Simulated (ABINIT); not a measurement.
ZrPbO3:

```
Pb Zr O
1.0
     4.13400    0.00000    0.00000
     0.00000    2.94500    2.94850
     0.00000   -2.94500    2.94850
Pb Zr O
1 1 3
Direct
  0.00000 0.00000 0.00000
  0.50000 0.53100 0.53100
  0.00000 0.52000 0.52000
  0.50000 0.03800 0.51800
  0.50000 0.51800 0.03800
```

```yaml
Program: ABINIT 10.8.3 (patched build)
Task: relaxation of cell and atoms
Functional: LDA
Potentials_or_basis: JTH PAW LDA v2.0
Cutoff: 626 eV
k_mesh: 5 × 5 × 5
Occupations: fermi-dirac, width 0.05 eV
Spin: no spin polarisation
```

At the start: pressure -5.7 GPa; volume 14.36 Å³/atom.

**Question.** Where does the relaxation end?

**Answer.** Over 27 steps the energy falls by 73.6 meV/atom and the volume is 14.08 Å³/atom (-1.9 %); space group Amm2 (No. 38, to 0.05 Å).

The path:
| step | energy change (eV) | largest force (eV/Å) | pressure (GPa) | volume (Å³) |
| --- | --- | --- | --- | --- |
| 1 | 0.0000 | 0.9261 | -5.66 | 71.79 |
| 2 | -0.0543 | 0.8106 | -2.91 | 70.56 |
| 3 | -0.1003 | 0.4329 | 2.00 | 68.63 |
| 4 | -0.1107 | 0.3817 | 1.84 | 68.69 |
| 5 | -0.1405 | 0.5284 | -0.27 | 69.51 |
| 6 | -0.1469 | 0.4761 | -0.61 | 69.63 |
| 7 | -0.1737 | 0.6082 | -1.50 | 69.77 |
| 8 | -0.1878 | 0.7324 | -0.94 | 69.48 |
| 9 | -0.2067 | 0.8043 | 0.71 | 68.89 |
| 10 | -0.2270 | 0.8344 | 1.73 | 68.60 |
| 11 | -0.2280 | 1.1303 | 6.19 | 67.91 |
| 12 | -0.2920 | 0.5146 | 2.39 | 68.80 |
| 13 | -0.3176 | 0.4550 | 1.36 | 69.19 |
| 14 | -0.3423 | 0.2230 | 0.41 | 70.11 |
| 15 | -0.3536 | 0.1203 | -0.43 | 70.21 |
| 16 | -0.3590 | 0.1366 | -0.53 | 70.30 |
| 17 | -0.3655 | 0.1019 | -0.29 | 70.37 |
| 18 | -0.3669 | 0.0502 | -0.04 | 70.37 |
| 19 | -0.3674 | 0.0488 | 0.07 | 70.38 |
| 20 | -0.3676 | 0.0400 | 0.06 | 70.40 |
| 21 | -0.3677 | 0.0245 | 0.01 | 70.42 |
| 22 | -0.3678 | 0.0174 | -0.02 | 70.42 |
| 23 | -0.3678 | 0.0138 | -0.01 | 70.41 |
| 24 | -0.3678 | 0.0123 | 0.00 | 70.40 |
| 25 | -0.3678 | 0.0149 | 0.01 | 70.39 |
| 26 | -0.3679 | 0.0119 | 0.02 | 70.39 |
| 27 | -0.3679 | 0.0042 | 0.01 | 70.40 |

Final structure:
```
Pb Zr O
1.0
     4.07798    0.00000    0.00000
     0.00000    2.90762    2.96868
     0.00000   -2.90762    2.96868
Pb Zr O
1 1 3
Direct
  0.00000 0.95127 0.95127
  0.50000 0.50707 0.50707
  0.00000 0.55861 0.55861
  0.50000 0.02755 0.56250
  0.50000 0.56250 0.02755
```

Time and hardware: the LDA cell relaxation behind this (5 atoms in its input) took 25 min on one thread of AMD EPYC 9R45 (Zen 5). Launch command: `abinit run.abi > log 2>&1`. The host was shared with other jobs.
